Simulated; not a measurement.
## Calculated with an electronic-structure code: CeB6, settings compared

Launch command:

```bash
dft run input.yaml --threads 1 --pin off --max-ram 2560MiB --backend cpu --events-out ev --progress --plain --runs-dir out
```

The input file (plane waves):

```yaml
crystal:
  lattice:
    - [4.18098158, 0.0, 0.0]
    - [0.0, 4.18098158, 0.0]
    - [0.0, 0.0, 4.18098158]
  atoms:
    - { symbol: Ce, position: [0.5, 0.5, 0.5] }
    - { symbol: B, position: [0.0, 0.0, 0.3009] }
    - { symbol: B, position: [0.0, 0.0, 0.6991] }
    - { symbol: B, position: [0.3009, 0.0, 0.0] }
    - { symbol: B, position: [0.6991, 0.0, 0.0] }
    - { symbol: B, position: [0.0, 0.3009, 0.0] }
    - { symbol: B, position: [0.0, 0.6991, 0.0] }
  symmetry: { tolerance: 0.0003 }
kpoints:
  mp_grid: { grid: [4, 4, 4], shift: [0, 0, 0] }
magnetization:
  spin_polarized: false
scf:
  occupations: { method: gaussian, width: 0.047 }
hamiltonian:
  pseudopotentials: { kind: paw }
  xc: r2scan
basis:
  ecutwfc: 500
output:
  forces: true
  stress: true
  eigenvalues: true
  write_density: true
  write_potential: true
  elf: true
  volumetric_format: npy
```

Origin of the cell: a database entry, scaled a little.

Output of this run (shortened):

```
band count auto-derived: 25 (N_el = 30.0; filled up to band 15; 22 by the electrons, moments and atoms)
Pseudopotentials: kind: paw
Pseudopotential: Ce, paw, valence charge 12, recommended cutoff 500 eV (meta_gga), Ce.paw
Pseudopotential: B, paw, valence charge 3, recommended cutoff 500 eV (meta_gga), B.paw
Functional definition: r2SCAN
  exchange = r2scan_x(k0 = k0, k1 = k1, a1 = a1)
  correlation = r2scan_c
Crystal: 7 atoms, lattice volume = 73.086 Å³
Basis set: ecut = 500 eV, 1863 PW (Γ), exchange–correlation on 128×128×128 points (64 copies of the dense FFT grid, shifted against one another)
Bands: 25, of which v1, the nominal top of the filled ones, is band 15 counted from 1 (14 counted from 0)
Symmetry: 48 space group operations
[… 8 lines left out …]
Initial density: superposition of atomic densities (chi_scale 0.1, normalization cell, long waves kept (reshape's long-wave potential 0.00 eV rms))
Functional: x = r2scan, c = r2scan; τ floored in thin density (d = 2e-4 eV/Å³)
SCF iter   1: F=—  HF=-7539.682487 eV  Δρ=1.40e-1  dr2=1.76e1  dr2_τ=1.37e0  defer=2
SCF iter   2: F=—  HF=-7532.839878 eV  Δρ=5.90e-2  dr2=1.84e0  dr2_τ=2.99e-1  defer=30
SCF iter   3: F=—  HF=-7533.769439 eV  Δρ=1.58e-2  dr2=1.10e-1  dr2_τ=1.66e-2  defer=34
SCF iter   4: F=—  HF=-7533.035028 eV  Δρ=3.96e-3  dr2=1.09e-2  dr2_τ=9.83e-4  defer=16
SCF iter   5: F=—  HF=-7532.905373 eV  Δρ=3.55e-3  dr2=1.68e-2  dr2_τ=3.04e-4  defer=24
[… 3 lines left out …]
SCF iter   9: F=—  HF=-7532.826216 eV  Δρ=8.15e-5  dr2=3.43e-6  dr2_τ=4.93e-7  defer=24
SCF iter  10: F=—  HF=-7532.826201 eV  Δρ=2.94e-5  dr2=8.03e-7  dr2_τ=9.87e-8  defer=24
SCF iter  11: F=—  HF=-7532.826195 eV  Δρ=1.04e-5  dr2=5.76e-8  dr2_τ=2.95e-8  defer=24
SCF iter  12: F=—  HF=-7532.826194 eV  Δρ=3.82e-6  dr2=1.38e-8  dr2_τ=2.08e-10  defer=24
SCF iter  13: F=-7532.826194 eV  HF=-7532.826194 eV  Δρ=2.27e-6  dr2=4.49e-9  dr2_τ=6.87e-11
SCF 1 converged in 13 iterations: F = -7532.826194 eV  dr2 = 4.49e-9
SCF converged after 13 iterations
Free energy (F): -7532.826194 eV
Harris-Foulkes:  -7532.826194 eV  (|F-HF|=3.78e-9)
Internal energy: -7532.822054 eV  (E = F + TS)
E sigma→0 (E₀):  -7532.824124 eV
Entropy (-TS):   -0.004141 eV (-0.592 meV/atom)
Fermi energy:    12.035635 eV
--- Per-component energies (eV) ---
  E_band       = 33.413154
  E_kinetic    = 663.234706
  E_local      = -485.450658  (includes V_loc(G=0)·N_el)
  E_nonlocal   = 25.411372
  E_hartree    = 150.091465
  E_xc         = -407.777215
  E_vxc        = -524.907377  (∫ρ·V_xc dr)
  E_paw        = -5977.585198  (= ΣΔE_a)
  E_vpaw       = 28.639739  (= ΣTr[D̂ρ^β])
  E_aug_tail   = -0.000009  (compensation charges beyond the density's cutoff)
  E_vtau       = 26.301403  (kinetic-family band-sum trace: ∫τ·v_τ [+ j·A + Jᵃ·Aᵃ] dr)
  E_ewald      = -1500.718240
  E_core_change = -0.028276  (= ΣΔE_core)
  E_smearing   = -0.004141  (= −TS)
  Σ components = -7532.826194   (vs F -7532.826194, Δ=0.00e0)
--- Forces (eV/Å), atoms counted from 1 ---
  atom   1  Ce     0.000000    -0.000000     0.000000
  atom   2  B      0.000000     0.000000    -0.069551
  atom   3  B      0.000000    -0.000000     0.069551
  atom   4  B     -0.069551    -0.000000     0.000000
  atom   5  B      0.069551     0.000000     0.000000
  atom   6  B      0.000000    -0.069551     0.000000
  atom   7  B     -0.000000     0.069551     0.000000
  max |Σ_I F_I| component: 2.78e-17 eV/Å
--- Stress (GPa, compression-positive) ---
       -8.809583       0.000000       0.000000
        0.000000      -8.809583       0.000000
        0.000000       0.000000      -8.809583
  P = ⅓ Tr σ = -8.8096 GPa (-88.096 kbar)
```

The same input was run again with these changes:

1. `kpoints.mp_grid.grid` [4, 4, 4] → [2, 2, 2]
2. `scf.n_extra_bands` default → 4; `scf.initial_density.chi_scale` default → 0.1
3. `scf.occupations.method` gaussian → fermi_dirac; `scf.occupations.width` 0.047 → 0.1; `scf.convergence.dr2_threshold` default → 1.0e-08; `basis.ecutwfc` 500 → "700 eV"

```tsv
run	end	SCF iterations	P (GPa)	max force component (eV/Å)	moment (μB)	ΔE(σ→0) (meV/atom)
base	converged	13	-8.81	0.070	–	0
1	converged	24	-9.12	0.343	–	79.20
2	converged	14	-8.81	0.070	–	0.00
3	converged	12	-8.29	0.088	–	0.18
```

Energies are compared only where functional, datasets, charge and starting cell are the same.

Not properties of the system: run 1 (too coarse or loose: `kpoints.mp_grid.grid` = [2, 2, 2]).

Caveats of the base run: f shells without a U or exact exchange are poorly placed; no spin polarisation, so a magnetic state may lie lower; no spin-orbit coupling, though heavy elements are present; the k mesh is coarse if the cell is a metal.

The base run took 4.4 s on 1 thread of Intel(R) Xeon(R) 6975P-C (Granite Rapids) (shared host), peak memory 0.46 GiB, from the program's own first density.
